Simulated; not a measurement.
## CsAu: the effect of functional

Crystal: CsAu.

```xyz
2
Lattice="4.2862 0.0000 0.0000 0.0000 4.2862 0.0000 0.0000 0.0000 4.2862" Properties=species:S:1:pos:R:3 pbc="T T T"
Au    0.0000    0.0000    0.0000
Cs    2.1431    2.1431    2.1431
```

The cell isn't the ideal one: volume scaled by 1.02.

Alike in all runs:

```yaml
Program: an electronic-structure code
Task: single point
Potentials_or_basis: all-electron LAPW, scalar-relativistic
Cutoff: 121 eV (chosen from the basis error)
Basis_error_allowed: 0.001 eV/atom
k_mesh: 6 × 6 × 6
Occupations: fermi-dirac, width 0.05 eV
Spin: no spin polarisation
```

Task: One run gave: gap on the mesh 0.92 eV; pressure -2.3 GPa. Which functional did it use?
A. PBEsol
B. r2SCAN
C. LDA

Result: C.

```tsv
functional	gap on the mesh (eV)	pressure (GPa)
LDA	0.92	-2.3
PBEsol	0.92	-1.0
r2SCAN	1.33	-0.1
```

Caveats: spin-orbit coupling is left out, which moves the levels of the heavy elements.

A k mesh can miss the band edges.

Wall times with 2 atoms in the input: LDA single point, 4.1 s; PBEsol single point, 4.9 s; r2SCAN single point, 6.9 s. They ran on one thread of Intel Xeon 6975P-C (Granite Rapids). This isn't a like-for-like benchmark. The hosts were shared, and the program was a development build.
